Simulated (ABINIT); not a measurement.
Runs of ABINIT 10.8.3 (patched build) on Li2Se. Symmetry: Fm-3m, No. 225, cubic system. The conventional cell has a = 6.005 Å, b = 6.005 Å, c = 6.005 Å, α = 90.00°, β = 90.00°, γ = 90.00°. Se (site symmetry m-3m) is surrounded by 8 Li at 2.60 Å. Li (site symmetry -43m) has 4 Se at 2.60 Å as nearest neighbours. 

```csv
task,level,potentials or basis,k mesh,cutoff (eV),smearing,atom with the dipole,nucleus,dipole directions,fine-grid cutoff,electron-positron correlation,gap on the mesh (eV),pressure (GPa)
single point,LDA,PseudoDojo NC SR LDA v0.4.1 standard,6 × 6 × 6,1088,fermi-dirac 0.05 eV,-,-,-,-,-,(b),-2.7
positron lifetime,LDA,JTH PAW LDA v2.0,6 × 6 × 6,354,fermi-dirac 0.05 eV,-,-,-,707.496 eV,Boronski-Nieminen GGA,2.80,-2.8
single point,PBE,PseudoDojo NC SR PBE v0.4.1 standard,6 × 6 × 6,1088,fermi-dirac 0.05 eV,-,-,-,-,-,2.98,-0.1
positron lifetime,PBEsol,JTH PAW PBE v2.0,6 × 6 × 6,354,fermi-dirac 0.05 eV,-,-,-,707.496 eV,Boronski-Nieminen GGA,2.83,(a)
optical spectrum,LDA,PseudoDojo NC SR LDA v0.4.1 standard,"6 × 6 × 6, with 4 shifts",1088,fixed,-,-,-,-,-,-,-2.7
```

Alike in all rows: no spin polarisation; cell as given.

Estimate the missing entries.

(a) -1.0; (b) 2.81.

Caveats: the PAW basis is incomplete for the positron (some runs); the PAW data sets were made with another functional, which shifts forces and pressure a little (some runs); spectra need much finer meshes, so this one isn't converged (some runs).

A k mesh can miss the band edges, and the runs leave out spin-orbit coupling on Se.

Not every run made on this cell is shown here.

Run times: 5 timed runs behind this (inputs of 3 atoms) took 6.6 s to 2.6 min of wall time each (median 34 s), on one thread of Arm Neoverse V1 or Arm Neoverse V2. For example: LDA single point, 34 s; PBE single point, 36 s. This isn't a like-for-like benchmark. The hosts were shared with other jobs, which can slow a run.
